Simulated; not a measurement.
Input deck for the program, then the block of the output on the nuclei.

The cell is a Materials Project structure (computed, not necessarily an observed phase), taken as it stands.

```yaml
crystal:
  lattice:
    - [5.296802, 0.0, 0.0]
    - [0.0, 7.978417, 0.0]
    - [-1.246063, 0.0, 6.813349]
  atoms:
    - { symbol: H, position: [0.041393, 0.004357, 0.77988] }
    - { symbol: H, position: [0.958607, 0.504357, 0.22012] }
    - { symbol: S, position: [0.676428, 0.932314, 0.895156] }
    - { symbol: S, position: [0.323572, 0.432314, 0.104844] }
    - { symbol: S, position: [0.771014, 0.209692, 0.633413] }
    - { symbol: S, position: [0.228986, 0.709692, 0.366587] }
    - { symbol: "N", position: [0.846919, 0.028351, 0.751432] }
    - { symbol: "N", position: [0.153081, 0.528351, 0.248568] }
    - { symbol: O, position: [0.79761, 0.776063, 0.94895] }
    - { symbol: O, position: [0.20239, 0.276063, 0.05105] }
    - { symbol: O, position: [0.411156, 0.949538, 0.813518] }
    - { symbol: O, position: [0.588844, 0.449538, 0.186482] }
    - { symbol: O, position: [0.637051, 0.318865, 0.741874] }
    - { symbol: O, position: [0.362949, 0.818865, 0.258126] }
    - { symbol: O, position: [0.990608, 0.256171, 0.554829] }
    - { symbol: O, position: [0.009392, 0.756171, 0.445171] }
    - { symbol: F, position: [0.726568, 0.046865, 0.085077] }
    - { symbol: F, position: [0.273432, 0.546865, 0.914923] }
    - { symbol: F, position: [0.563932, 0.140983, 0.457373] }
    - { symbol: F, position: [0.436068, 0.640983, 0.542627] }
kpoints:
  mp_grid: { grid: [5, 3, 4] }
scf:
  occupations: { method: fermi_dirac, width: 0.02 }
hamiltonian:
  xc: pbe
  pseudopotentials: { kind: paw }
output:
  forces: true
  stress: true
  populations: true
  efg:
    quadrupole_moments_barn: { H: 0.00285783, S: -0.0694, "N": 0.02044, O: -0.02558 }
    contact_densities: true
  write_density: true
  write_potential: true
  elf: true
  volumetric_format: npy
```

```sh
dft run input.yaml --threads 1 --pin off --max-ram 2560MiB --backend cpu --events-out ev --progress --plain --runs-dir out
```

Of the output, the block on the nuclei alone is shown; the set-up, the SCF iterations, energies, forces and stress are cut. One atom of each set with nearly equal values is shown.

```
--- PAW observables at the nuclei: V_zz in 10²¹ V/m², potentials from the cell's mean, atoms counted from 1 ---
  atom   1  H  V_zz =    +3.043667   η = 0.2150   by run symmetry: allowed   C_q = +0.2103 MHz
            electrostatic potential = -33.611768 V   contact ρ = 2.898695 e/Å³
  atom   3  S  V_zz =    -8.045574   η = 0.8630   by run symmetry: allowed   C_q = +13.5012 MHz
            electrostatic potential = -1620.206774 V   contact ρ = 19756.308353 e/Å³
  atom   5  S  V_zz =    -8.934787   η = 0.5802   by run symmetry: allowed   C_q = +14.9933 MHz
            electrostatic potential = -1620.399187 V   contact ρ = 19756.798947 e/Å³
  atom   7  N  V_zz =   -11.299693   η = 0.4130   by run symmetry: allowed   C_q = -5.5847 MHz
            electrostatic potential = -506.201067 V   contact ρ = 1411.935398 e/Å³
  atom   9  O  V_zz =   +11.614785   η = 0.0584   by run symmetry: allowed   C_q = -7.1840 MHz
            electrostatic potential = -615.842741 V   contact ρ = 2160.296873 e/Å³
  atom  11  O  V_zz =   +12.144691   η = 0.0269   by run symmetry: allowed   C_q = -7.5118 MHz
            electrostatic potential = -615.679594 V   contact ρ = 2159.383259 e/Å³
  atom  13  O  V_zz =   +11.424840   η = 0.0167   by run symmetry: allowed   C_q = -7.0665 MHz
            electrostatic potential = -615.970580 V   contact ρ = 2160.444521 e/Å³
  atom  15  O  V_zz =   +11.410060   η = 0.1874   by run symmetry: allowed   C_q = -7.0574 MHz
            electrostatic potential = -615.931206 V   contact ρ = 2160.447207 e/Å³
  atom  17  F  V_zz =   +24.357036   η = 0.0513   by run symmetry: allowed
            electrostatic potential = -731.008173 V   contact ρ = 3130.816462 e/Å³
  atom  19  F  V_zz =   +24.291622   η = 0.0951   by run symmetry: allowed
            electrostatic potential = -731.026248 V   contact ρ = 3130.793931 e/Å³
```

Hardware: 1 thread of Arm Neoverse V1 (aarch64; 8 cores open to the job, memory cap 2.5 GiB, no GPU), a shared host with a load of 0.5 a core. Wall time 80 s, CPU time 80 s, peak memory 0.66 GiB.

The largest force is 0.5 eV/Å, so the atoms aren't at the calculated equilibrium and relaxing them would move these values.
